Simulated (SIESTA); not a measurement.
Crystal: GeSe.

```xyz
2
Lattice="0.0000 2.8085 2.8085 2.8085 0.0000 2.8085 2.8085 2.8085 0.0000" Properties=species:S:1:pos:R:3 pbc="T T T"
Se    2.8085    2.8085    2.8085
Ge    0.0000    0.0000    0.0000
```

Measurements of this composition are mostly on another form, of space group No. 62.

* Program: SIESTA 5.4.2
* Task: single point
* Functional: PBE
* Potentials or basis: PseudoDojo 0.4 standard (PBE files)
* Basis: DZP (energy shift 0.002 Ry)
* Grid cutoff: 800 Ry
* Energy shift: 0.002 Ry
* k mesh: 8 × 8 × 8
* Occupations: fermi-dirac, width 0.05 eV
* Spin: no spin polarisation

On this cell: pressure 5.5 GPa; largest force zero by symmetry; band gap on the k mesh 0.06 eV, direct.

The same run follows on a disturbed copy (atoms moved at random, drawn with an rms of 0.05 Å):

```
Se Ge
1.0
     0.00000    2.80845    2.80845
     2.80845    0.00000    2.80845
     2.80845    2.80845    0.00000
Se Ge
1 1
Direct
  0.50977 0.48119 0.50416
  0.97946 0.01149 0.99643
```

What changes?

The energy moves by -0.1 meV/atom; pressure 5.8 GPa; largest force 0.028 eV/Å; band gap on the k mesh 0.16 eV, direct.

Forces in eV/Å, atoms in the order of the input:
```
Se   0.019 -0.021  0.000
Ge  -0.019  0.021  0.000
```

Stress tensor (GPa, compression positive):
```
 5.71 -0.16  0.01
-0.16  6.03  0.01
 0.01  0.01  5.53
```

Caveats: semicore shells carry a single zeta, which can move pressures by several GPa and volumes by a few percent; the basis of atomic orbitals isn't converged, which shifts pressures, moduli and gaps.

A k mesh can miss the band edges.

Of two timed runs behind this (PBE single point; inputs of 2 atoms), the shorter needed 52 s of wall time and the longer 59 s, on one thread of Arm Neoverse V1. Launch command of the longer: `siesta < GeSe.fdf > GeSe.out 2>&1`. The hosts were shared, so the times are rough.
